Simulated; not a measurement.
HfRu:

```xyz
2
Lattice="3.2330 0.0000 0.0000 0.0000 3.2330 0.0000 0.0000 0.0000 3.2330" Properties=species:S:1:pos:R:3 pbc="T T T"
Hf    0.0000    0.0000    0.0000
Ru    1.6165    1.6165    1.6165
```

| Property | Result |
| --- | --- |
| Program | unnamed code |
| Task | single point |
| Functional | PBE |
| Potentials or basis | built-in PAW |
| Cutoff | 420 eV (not typed: the program's choice for these potentials) |
| k mesh | 8 × 8 × 8 |
| Occupations | fermi-dirac, width 0.05 eV |
| Spin | no spin polarisation |

On this cell: pressure 2.8 GPa; largest force zero by symmetry; band gap on the k mesh none (metal or under the smearing width).

The same run follows on a disturbed copy (atoms moved at random, drawn with an rms of 0.05 Å):

```
Hf Ru
1.0
     3.23300    0.00000    0.00000
     0.00000    3.23300    0.00000
     0.00000    0.00000    3.23300
Hf Ru
1 1
Direct
  0.99472 0.98927 0.01370
  0.49172 0.50262 0.49955
```

Task: What changes?

Result: The energy (extrapolated to zero smearing) moves by +6.8 meV/atom; pressure 3.0 GPa; largest force 0.430 eV/Å; band gap on the k mesh none (metal or under the smearing width).

Forces on the atoms (eV/Å):
```
Hf  -0.066  0.292 -0.309
Ru   0.066 -0.292  0.309
```

Stress tensor (GPa, compression positive):
```
 3.08 -0.03  0.03
-0.03  3.02 -0.12
 0.03 -0.12  3.01
```

Of two timed runs behind this (PBE single point; inputs of 2 atoms), the shorter took 1.1 s of wall time and the longer 9.5 s, on 2 threads of Arm Neoverse V1. Launch command: `dft run input.yaml --threads 2 --pin off --max-ram 5120MiB --backend cpu --events-out ev --progress --plain --runs-dir out`. The hosts were shared, so the times are rough. The program was a development build.
